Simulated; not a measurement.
HgPd: Boltzmann equation against the high-temperature formula, calculated with an electronic-structure code

Space group P4/mmm (No. 123), 2 atoms in the cell of the first input below: a = 3.077 Å, b = 3.077 Å, c = 3.798 Å, α = 90.00°, β = 90.00°, γ = 90.00°.

The structure is a measured one, not always of the ambient phase, relaxed without spin–orbit coupling to zero pressure (pressure 0.0 GPa with this functional, without spin–orbit coupling). Functional: PBE.

Input:

```yaml
crystal:
  lattice:
    - [3.0772180735, 0.0, 0.0]
    - [0.0, 3.0772180735, 0.0]
    - [0.0, 0.0, 3.7981092443]
  atoms:
    - { symbol: Hg, position: [0.0, 0.0, 0.0] }
    - { symbol: Pd, position: [0.5, 0.5, 0.5] }
basis:
  ecutwfc: 420
  ecutrho_ratio: 4
kpoints:
  mp_grid: { grid: [12, 12, 10] }
hamiltonian:
  xc: pbe
scf:
  occupations: { method: methfessel_paxton, width: 0.2 }
output: {}
phonons:
  supercell: [2, 2, 2]
  qpath:
    path:
      - [[0.0, 0.0, 0.0], [0.0, 0.5, 0.0], [0.5, 0.5, 0.0], [0.0, 0.0, 0.0], [0.0, 0.0, 0.5], [0.0, 0.5, 0.5], [0.5, 0.5, 0.5], [0.0, 0.0, 0.5]]
      - [[0.0, 0.5, 0.0], [0.0, 0.5, 0.5]]
      - [[0.5, 0.5, 0.0], [0.5, 0.5, 0.5]]
    npoints: 6
  electrical_resistivity: { mesh: [24, 24, 20], temperatures: [50, 100, 200, 300, 500] }
  superconductivity: { mesh: [24, 24, 20], eliashberg_equations: false }
```

```bash
dft run input.yaml --threads 8 --pin off --max-ram 15360MiB --backend cpu --events-out ev --progress --plain --runs-dir out
```

Time: 2.4 min on 8 threads of Arm Neoverse V2, on a shared host, peak memory 4 GiB.

λ_tr,xx from the finest mesh down: 0.167, 0.172, 0.203. The next coarser mesh moves the resistivity at 300 K by 13 % along the axis that moves most.

The run gives λ_tr,xx = 0.167 and a Drude plasma energy ħω_p,xx = 5.61 eV.

Problem. Estimate the resistivity along x at 300 K from the high-temperature formula.

Solution. ħ/τ = 2π λ_tr k_B T = 0.0271 eV and ρ = 1/(ε0 ω_p² τ) = 6.40 μΩ cm. The Boltzmann solution gives 6.06 μΩ cm, so the estimate is 6 % high, which is less than the mesh moves the solution along x.

```json
{"T (K)": "50", "ρ_xx (μΩ cm)": "0.60", "ρ_zz (μΩ cm)": "0.34", "formula, xx": "1.07", "R_H, field along x (10⁻¹¹ m³/C)": "-6.58", "R_H, field along z (10⁻¹¹ m³/C)": "6.74*"}
{"T (K)": "100", "ρ_xx (μΩ cm)": "1.79", "ρ_zz (μΩ cm)": "0.96", "formula, xx": "2.13", "R_H, field along x (10⁻¹¹ m³/C)": "-6.71", "R_H, field along z (10⁻¹¹ m³/C)": "6.14"}
{"T (K)": "200", "ρ_xx (μΩ cm)": "3.96", "ρ_zz (μΩ cm)": "2.10", "formula, xx": "4.27", "R_H, field along x (10⁻¹¹ m³/C)": "-6.75", "R_H, field along z (10⁻¹¹ m³/C)": "6.08"}
{"T (K)": "300", "ρ_xx (μΩ cm)": "6.06", "ρ_zz (μΩ cm)": "3.21", "formula, xx": "6.40", "R_H, field along x (10⁻¹¹ m³/C)": "-6.76", "R_H, field along z (10⁻¹¹ m³/C)": "6.13"}
{"T (K)": "500", "ρ_xx (μΩ cm)": "10.23", "ρ_zz (μΩ cm)": "5.43", "formula, xx": "10.67", "R_H, field along x (10⁻¹¹ m³/C)": "-6.78", "R_H, field along z (10⁻¹¹ m³/C)": "6.26"}
```

A star marks Hall coefficients that aren't converged: the next coarser mesh moves them by over a fifth (field along z at 50 K: 6.74 against 5.26). The sign of R_H depends on the direction of the field, so it shows no single kind of carrier. At 300 K the next coarser mesh moves R_H by up to 9 %.

At 50 K the solution is 0.56 times the linear formula, and at 500 K 0.96 times. The formula is meant for temperatures above the phonon energies and for bands that vary little within k_B T.

Caveats: melting below the highest temperature wasn't checked; no spin-orbit coupling, which matters for these elements; not converged in the fine mesh; small supercell, couplings not converged in it.

The linear formula overestimates the resistivity along x at every temperature, most strongly at 50 K, where many phonons are frozen out. On warming, the phonon occupations approach their classical, linear dependence on temperature and the two results converge. The gap remaining at 500 K closes more slowly than the leading quantum correction to the occupations would suggest, so part of it probably comes from band variation within the thermal window or from a carrier distribution more flexible than the formula assumes.

Conduction is easier along z throughout, with a nearly constant anisotropy from 100 K upwards. This suggests a fixed directional contrast in Fermi velocities, scattering strength or both, which the x-axis parameters alone can't separate. The opposite Hall signs are compatible with a Fermi surface whose electron-like and hole-like curvatures are weighted differently by each field direction. The resistivities describe phonon scattering only; site disorder or impurities in a real sample would add a residual contribution, most visible at low temperature.
